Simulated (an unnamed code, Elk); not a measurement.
## Density of states of NiHg

```
Ni Hg
1.0
     3.10170    0.00000    0.00000
     0.00000    3.10170    0.00000
     0.00000    0.00000    3.25815
Ni Hg
1 1
Direct
  0.50000 0.50000 0.50000
  0.00000 0.00000 0.00000
```

The conventional cell has a = 3.102 Å, b = 3.102 Å, c = 3.258 Å, α = 90.00°, β = 90.00°, γ = 90.00°. Ni (atom 1) is surrounded by 8 Hg at 2.73 Å and 4 Ni at 3.10 Å. Hg (atom 2) is surrounded by 8 Ni at 2.73 Å and 4 Hg at 3.10 Å.

Structure from Materials Project entry mp-1057320 (possibly hypothetical), not relaxed further.

Spin polarisation is left out, and whether a magnetic state lies lower isn't shown here.

No spin–orbit coupling, which matters for the heavy atoms here.

All numbers below come from DFT, PBE, all-electron APW+lo, Dirac cores, scalar-relativistic bands (Elk 11.2.3 with local patches).

The runs use a Γ-centred 11×11×10 k mesh, Fermi–Dirac smearing of 0.0272 eV, R·Kmax = 8 on the mean sphere radius, lmax = 10, no spin polarisation; the unnamed code's LAPW agrees with Elk's plain run of this crystal in finding no gap (where the two part, Elk's levels and gaps are left out).

States per eV and cell, averaged over 0.4 eV, from -10.1 to 6.6 eV, with energies (bin centres) from the Fermi level; empty bins are left out. The partial columns, the largest 3 alone, are parts inside the muffin-tin spheres by angular momentum, or the part between the spheres (interstitial), summed over atoms of an element.

```json
{"E (eV)": "-10.1", "total": "0.01", "Hg d": "0.00", "Ni d": "0.00", "interstitial": "0.00"}
{"E (eV)": "-9.7", "total": "0.08", "Hg d": "0.00", "Ni d": "0.00", "interstitial": "0.04"}
{"E (eV)": "-9.3", "total": "0.17", "Hg d": "0.01", "Ni d": "0.00", "interstitial": "0.07"}
{"E (eV)": "-8.9", "total": "0.28", "Hg d": "0.04", "Ni d": "0.00", "interstitial": "0.12"}
{"E (eV)": "-8.5", "total": "1.19", "Hg d": "0.66", "Ni d": "0.01", "interstitial": "0.29"}
{"E (eV)": "-8.1", "total": "4.38", "Hg d": "3.20", "Ni d": "0.05", "interstitial": "0.73"}
{"E (eV)": "-7.7", "total": "5.55", "Hg d": "4.49", "Ni d": "0.08", "interstitial": "0.72"}
{"E (eV)": "-7.4", "total": "5.69", "Hg d": "4.90", "Ni d": "0.10", "interstitial": "0.54"}
{"E (eV)": "-7.0", "total": "5.54", "Hg d": "4.92", "Ni d": "0.09", "interstitial": "0.40"}
{"E (eV)": "-6.6", "total": "3.20", "Hg d": "2.79", "Ni d": "0.04", "interstitial": "0.24"}
{"E (eV)": "-6.2", "total": "1.29", "Hg d": "1.00", "Ni d": "0.02", "interstitial": "0.14"}
{"E (eV)": "-5.8", "total": "0.59", "Hg d": "0.32", "Ni d": "0.01", "interstitial": "0.12"}
{"E (eV)": "-5.4", "total": "0.44", "Hg d": "0.13", "Ni d": "0.02", "interstitial": "0.13"}
{"E (eV)": "-5.0", "total": "0.53", "Hg d": "0.14", "Ni d": "0.03", "interstitial": "0.16"}
{"E (eV)": "-4.7", "total": "0.57", "Hg d": "0.14", "Ni d": "0.05", "interstitial": "0.17"}
{"E (eV)": "-4.3", "total": "0.55", "Hg d": "0.11", "Ni d": "0.07", "interstitial": "0.16"}
{"E (eV)": "-3.9", "total": "0.51", "Hg d": "0.08", "Ni d": "0.10", "interstitial": "0.14"}
{"E (eV)": "-3.5", "total": "0.52", "Hg d": "0.08", "Ni d": "0.13", "interstitial": "0.14"}
{"E (eV)": "-3.1", "total": "0.49", "Hg d": "0.06", "Ni d": "0.14", "interstitial": "0.14"}
{"E (eV)": "-2.7", "total": "0.53", "Hg d": "0.05", "Ni d": "0.17", "interstitial": "0.16"}
{"E (eV)": "-2.3", "total": "1.27", "Hg d": "0.08", "Ni d": "0.63", "interstitial": "0.32"}
{"E (eV)": "-2.0", "total": "2.30", "Hg d": "0.11", "Ni d": "1.40", "interstitial": "0.47"}
{"E (eV)": "-1.6", "total": "4.90", "Hg d": "0.18", "Ni d": "3.81", "interstitial": "0.64"}
{"E (eV)": "-1.2", "total": "6.36", "Hg d": "0.16", "Ni d": "5.41", "interstitial": "0.59"}
{"E (eV)": "-0.8", "total": "6.38", "Hg d": "0.18", "Ni d": "5.77", "interstitial": "0.35"}
{"E (eV)": "-0.4", "total": "2.87", "Hg d": "0.09", "Ni d": "2.53", "interstitial": "0.17"}
{"E (eV)": "0.0", "total": "1.18", "Hg d": "0.04", "Ni d": "0.84", "interstitial": "0.15"}
{"E (eV)": "0.4", "total": "1.03", "Hg d": "0.05", "Ni d": "0.62", "interstitial": "0.18"}
{"E (eV)": "0.7", "total": "0.80", "Hg d": "0.04", "Ni d": "0.40", "interstitial": "0.17"}
{"E (eV)": "1.1", "total": "0.68", "Hg d": "0.04", "Ni d": "0.29", "interstitial": "0.16"}
{"E (eV)": "1.5", "total": "0.58", "Hg d": "0.04", "Ni d": "0.21", "interstitial": "0.15"}
{"E (eV)": "1.9", "total": "0.50", "Hg d": "0.03", "Ni d": "0.15", "interstitial": "0.14"}
{"E (eV)": "2.3", "total": "0.50", "Hg d": "0.03", "Ni d": "0.14", "interstitial": "0.14"}
{"E (eV)": "2.7", "total": "0.54", "Hg d": "0.03", "Ni d": "0.14", "interstitial": "0.15"}
{"E (eV)": "3.1", "total": "0.55", "Hg d": "0.03", "Ni d": "0.13", "interstitial": "0.16"}
{"E (eV)": "3.4", "total": "0.59", "Hg d": "0.04", "Ni d": "0.11", "interstitial": "0.17"}
{"E (eV)": "3.8", "total": "0.74", "Hg d": "0.05", "Ni d": "0.11", "interstitial": "0.23"}
{"E (eV)": "4.2", "total": "0.74", "Hg d": "0.06", "Ni d": "0.10", "interstitial": "0.24"}
{"E (eV)": "4.6", "total": "0.67", "Hg d": "0.06", "Ni d": "0.07", "interstitial": "0.23"}
{"E (eV)": "5.0", "total": "0.71", "Hg d": "0.06", "Ni d": "0.07", "interstitial": "0.26"}
{"E (eV)": "5.4", "total": "0.77", "Hg d": "0.06", "Ni d": "0.07", "interstitial": "0.28"}
{"E (eV)": "5.8", "total": "0.78", "Hg d": "0.06", "Ni d": "0.07", "interstitial": "0.30"}
{"E (eV)": "6.1", "total": "0.76", "Hg d": "0.06", "Ni d": "0.07", "interstitial": "0.29"}
{"E (eV)": "6.5", "total": "0.77", "Hg d": "0.06", "Ni d": "0.07", "interstitial": "0.30"}
```

Which of the resolved shells contributes most within 0.3 eV of the Fermi level?

Ni d, with 69 % of all states there; Hg p follows with 5 %.

Where is the centre of the filled Hg d states between -15 eV and the top of the filled states?

-7.02 eV from the Fermi level.

Wall-clock times with 2 atoms in the input: unnamed code, 65 s on one thread of Arm Neoverse V1. Time covers all that its run computed. Some hosts were shared, so the times are rough. The unnamed code was a development build.
